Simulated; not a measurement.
## Hg₄Pt: strain energy, fitted

Hg₄Pt, Im-3m, a = 6.368 Å. The structure is a COD entry; whether it is the stable form wasn't checked. The program: PBE, PAW, 420 eV, Γ-centred 6×6×6 mesh on 10 atoms, Gaussian smearing 0.10 eV; no spin polarisation. Series: biaxial strain in the a-b plane, c and atoms relaxed; x is the strain in per cent. y is the free energy over the unstrained cell, V0 = 25.820 Å³/atom.

| x (%) | y (meV/atom) |
| --- | --- |
| -3.0 | ? |
| -2.0 | 4.66 |
| -1.0 | 1.06 |
| 0.0 | 0.00 |
| 1.0 | 1.32 |
| 2.0 | 5.04 |
| 3.0 | 11.15 |

Q: Fit y = c2 x² + c3 x³ to the other rows, turn c2 into a modulus, and predict the missing energy.

A: Least squares on the rows shown. y = 1.198 x² + 0.01531 x³. In eV per unit strain² c2 is 11.98; M is the biaxial modulus (E = M V0 ε²): 11.98 × 160.2 / (25.820) = 74 GPa. At x = -3.0 the fit asked for gives 10.37 meV/atom. The run gave 10.97 meV/atom, so the fit is 0.60 meV/atom too low, 5.4 % of the span of the series, against an rms of 0.09 meV/atom on the fitted rows. The row lies outside the fitted range. With a term in x⁴ added, a fit to the same known rows predicts 9.85 meV/atom, further off still.

Spin–orbit coupling is left out, which can shift energies with elements as heavy as these.

Wall time of the runs with 10 atoms in the input, where recorded: PBE single point, 16 s; PBE cell relaxation (6 runs), 1.9 to 3 min each. They ran on one thread (processor not recorded). Each time covers all that its run computed. The program was a development build.
